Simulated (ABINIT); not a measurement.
The system is TaN.

```xyz
2
Lattice="0.0000 2.2113 2.2113 2.2113 0.0000 2.2113 2.2113 2.2113 0.0000" Properties=species:S:1:pos:R:3 pbc="T T T"
Ta    2.2113    2.2113    2.2113
N     0.0000    0.0000    0.0000
```

The cell comes from a database or a generator and needn't be the stable form of this composition.

Program: ABINIT 10.8.3 (patched build). Alike in all runs: cell as given; cutoff (eV) 680; smearing fermi-dirac 0.05 eV. Hardware: 1 thread of Arm Neoverse V1, on a shared host.

Q: Order these runs on this cell by their wall time, lowest first.
A. task band structure; level LDA; potentials or basis JTH PAW LDA v2.0; spin SOC, no magnetisation; k mesh 10 × 10 × 10; mesh quality not flagged
B. task band structure; level BLYP; potentials or basis JTH PAW PBE v2.0; spin off; k mesh 10 × 10 × 10; mesh quality not flagged
C. task single point; level PBEsol; potentials or basis JTH PAW PBE v2.0; spin off; k mesh 6 × 6 × 6; mesh quality coarse

A: C (23 s), B (78 s), A (350 s).

Caveats: some runs use coarse meshes.
